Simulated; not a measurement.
# Substitutions in P

All numbers below come from DFT PBE, scalar-relativistic, plane waves, PAW. Settings: 420 eV cutoff, 12×12×8 k-mesh, Gaussian smearing of 0.01 eV, no spin polarisation.

Starting point, cell and atoms relaxed:

```yaml
crystal:
  lattice:
    - [1.65522, -5.64272, 0.00000]
    - [1.65522, 5.64272, 0.00000]
    - [0.00000, 0.00000, 4.55777]
  atoms:
    - { symbol: P, position: [0.09407, 0.90593, 0.91372] }
    - { symbol: P, position: [0.59407, 0.40593, 0.58628] }
    - { symbol: P, position: [0.90593, 0.09407, 0.08628] }
    - { symbol: P, position: [0.40593, 0.59407, 0.41372] }
```

Each substitution replaces an element on all its sites; cell and atoms are then relaxed within the symmetry of the start. The crystals needn't be the stable forms of their compositions. Lengths are those of the primitive cell. Mesh and smearing follow each crystal's size and gap, and all runs are without spin polarisation.

Spin-orbit coupling is left out, which matters for the bands and energies of heavy elements.

Problem. Give the relaxed structure after P→Sb.

Solution.
```yaml
crystal:
  lattice:
    - [2.17152, -6.23040, 0.00000]
    - [2.17152, 6.23040, 0.00000]
    - [0.00000, 0.00000, 4.82685]
  atoms:
    - { symbol: Sb, position: [0.11468, 0.88532, 0.95346] }
    - { symbol: Sb, position: [0.61468, 0.38532, 0.54654] }
    - { symbol: Sb, position: [0.88532, 0.11468, 0.04654] }
    - { symbol: Sb, position: [0.38532, 0.61468, 0.45346] }
```
Symmetry: Cmce, No. 64, orthorhombic system. Conventional cell: a = 4.343 Å, b = 12.461 Å, c = 4.827 Å, α = 90.00°, β = 90.00°, γ = 90.00°. Around Sb (site symmetry m) lie 3 Sb at 2.89 to 2.93 Å.

Problem. Give the relaxed structure after P→Si.

Solution.
```yaml
crystal:
  lattice:
    - [2.39641, -3.78558, 0.00000]
    - [2.39641, 3.78558, 0.00000]
    - [0.00000, 0.00000, 3.73292]
  atoms:
    - { symbol: Si, position: [0.14603, 0.85397, 0.84482] }
    - { symbol: Si, position: [0.64603, 0.35397, 0.65518] }
    - { symbol: Si, position: [0.85397, 0.14603, 0.15518] }
    - { symbol: Si, position: [0.35397, 0.64603, 0.34482] }
```
The structure is orthorhombic, space group Cmce (No. 64). Conventional cell: a = 4.793 Å, b = 7.571 Å, c = 3.733 Å, α = 90.00°, β = 90.00°, γ = 90.00°. Si (site symmetry m) has 5 Si at 2.44 to 2.50 Å as nearest neighbours.

Run times: 4 of the runs behind this (PBE cell relaxation; inputs of 4 atoms) took 44 s to 2.6 min of wall time each, on one thread of Arm Neoverse V2. Launch command: `dft run input.yaml --threads 1 --pin off --max-ram 2560MiB --backend cpu --events-out ev --progress --plain --runs-dir out`. The hosts were shared, and the program was a development build.
